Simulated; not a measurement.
A run of the program is set up as follows.

The input input.yaml:

```yaml
crystal:
  lattice:
    - [2.0, 1.1547005384, 8.44]
    - [-2.0, 1.1547005384, 8.44]
    - [0.0, -2.3094010768, 8.44]
  atoms:
    - { symbol: In, position: [0.8886, 0.8886, 0.8886] }
    - { symbol: In, position: [0.0, 0.0, 0.0] }
    - { symbol: Se, position: [0.1719, 0.1719, 0.1719] }
    - { symbol: Se, position: [0.3835, 0.3835, 0.3835] }
hamiltonian:
  xc: blyp
  pseudopotentials: { kind: paw }
kpoints:
  mp_grid: { grid: [8, 8, 8] }
scf:
  occupations: { method: fermi_dirac, width: 0.05 }
output:
  forces: true
  stress: true
  eigenvalues: true
relax:
  f_tol: 0.01
  max_steps: 40
  cell: { stress_tol: 0.05 }
```

Potentials or basis: built-in PAW.

Launch:

```console
$ dft run input.yaml --threads 2 --pin off --max-ram 5632MiB --backend cpu --events-out ev --progress --plain --runs-dir out
```

(1) Predict the relaxed volume.

(2) What does it give for the space group after relaxing (to 0.05 Å)?

Results:

(1) 42.27 Å³/atom.

(2) R3m (No. 160).

Caveat: the volume moved by over 15 %; spin-orbit coupling is left out, which moves the levels of the heavy elements; the PAW data sets come from PBE, with cores solved anew for the run's functional, which leaves a small shift of forces and pressure.

The BLYP cell relaxation behind this (4 atoms in its input) took 7 min of wall time on 2 threads of AMD EPYC 7R43 (Zen 3), with a peak memory of 0.63 GiB. The host was shared, so the time is rough. The program was a development build.
